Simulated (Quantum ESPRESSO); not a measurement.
The system is WN2.

```xyz
3
Lattice="1.4450 0.8343 5.4667 -1.4450 0.8343 5.4667 0.0000 -1.6685 5.4667" Properties=species:S:1:pos:R:3 pbc="T T T"
W     0.0000    0.0000    0.0000
N     0.0000    0.0000   13.4972
N     0.0000    0.0000    2.9028
```

```yaml
Program: Quantum ESPRESSO 7.5
Task: single point
Functional: PBE
Potentials_or_basis: SSSP 1.3 efficiency PBE
Cutoff: 816 eV
Density_cutoff: 6531 eV
k_mesh: 11 × 11 × 11
Occupations: fermi-dirac, width 0.05 eV
Spin: no spin polarisation
```

On this cell: pressure -19.4 GPa; largest force 0.336 eV/Å; band gap on the k mesh none (metal or under the smearing width).

The same run follows on a disturbed copy (atoms moved at random, drawn with an rms of 0.05 Å):

```
W N
1.0
     1.44500    0.83427    5.46667
    -1.44500    0.83427    5.46667
     0.00000   -1.66854    5.46667
W N
1 2
Cartesian
  -0.0067 0.0116 -0.0476
  -0.0074 0.0210 13.4900
  -0.0006 -0.0423 2.8945
```

**Question.** What changes?

**Answer.** The energy (extrapolated to zero smearing) moves by -6.5 meV/atom; pressure -19.5 GPa; largest force 0.779 eV/Å; band gap on the k mesh none (metal or under the smearing width).

Forces on the atoms (eV/Å):
```
W   -0.002  0.028 -0.342
N    0.007  0.489 -0.240
N   -0.005 -0.518  0.582
```

Stress tensor (GPa, compression positive):
```
-17.01  -0.38  -0.02
 -0.38 -25.47  -0.43
 -0.02  -0.43 -15.96
```

Caveats: so large a pressure means that the cell lies far from this level's equilibrium, or that cutoff or potentials fall short (some runs).

Cost: of two timed runs behind this (PBE single point; inputs of 3 atoms), the shorter took 82 s of wall time and the longer 5.8 min, on 2 MPI ranks of Intel Xeon 6975P-C (Granite Rapids). Launch command of the longer: `OMP_NUM_THREADS=1 mpirun -n 2 pw.x -nk 2 -in pw.in > pw.out`. The hosts were shared with other jobs.
